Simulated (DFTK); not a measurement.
A run of DFTK 0.8.2:

Contents of run.jl:

```julia
using DFTK
using PseudoPotentialData
using Unitful, UnitfulAtomic
using LinearAlgebra, Printf
include("save.jl")
disable_threading()

# lattice vectors are the columns
lattice = austrip(1u"Å") * [  2.9263865524  -1.4631932762            0.0;
                      0.0   2.5343250957            0.0;
                      0.0            0.0     4.42760443]
symbols   = [:Ag, :Al]
positions = [[0.653478, 0.322139, -0.004012],
             [0.013598, 0.01281, 0.509295]]
pseudopotentials = PseudoFamily("dojo.nc.sr.pbesol.v0_4_1.standard.upf")
elements = Dict(s => ElementPsp(s, pseudopotentials) for s in unique(symbols))
atoms    = [elements[s] for s in symbols]

build_model(lattice, positions; symmetries=true) =
    model_DFT(lattice, atoms, positions;
              functionals=PBEsol(),
              temperature=austrip(0.05u"eV"),
              smearing=Smearing.FermiDirac(),
              symmetries)
Ecut  = 41.0  # hartree
kgrid = [10, 10, 6]
tol   = 1e-6
to_GPa = ustrip(uconvert(u"GPa", 1u"hartree/bohr^3"))

model = build_model(lattice, positions)
basis = PlaneWaveBasis(model; Ecut, kgrid)
display(basis)
scfres = self_consistent_field(basis;
                               tol,
                               nbandsalg=AdaptiveBands(model; n_bands_converge=16))
display(scfres.energies)
@printf "Fermi level: %.6f eV\n" ustrip(auconvert(u"eV", something(scfres.εF, NaN)))
forces = compute_forces_cart(scfres)
println("Forces (eV/Å)")
for (s, f) in zip(symbols, forces)
    @printf "%-3s %12.6f %12.6f %12.6f\n" s ustrip.(auconvert.(u"eV/Å", f))...
end
stress = compute_stresses_cart(scfres)
println("Stress (GPa)")
display(round.(stress * to_GPa; digits=4))
println("Levels at the first k-point (eV): ", round.(ustrip.(auconvert.(u"eV", scfres.eigenvalues[1][1:scfres.n_bands_converge])); digits=4))
save_scf!(scfres; forces, stress)
```

Potentials or basis: dojo.nc.sr.pbesol.v0_4_1.standard.upf (PBEsol).

Command:

```sh
$ julia --threads=1 run.jl  # save.jl only writes the numbers to a file and isn't shown; printed stress counts tension as positive; times include loading and compiling
```

Hardware: 1 thread of Intel(R) Xeon(R) 6975P-C (Granite Rapids), on a shared host.

Q: How long does it take, and how much memory?

A: Wall time 21 min on 1 thread of Intel(R) Xeon(R) 6975P-C (Granite Rapids), with other jobs on the host, peak memory 6.7 GiB. Counts: scf iterations 11, k points 600, plane waves 2800, bands 16.
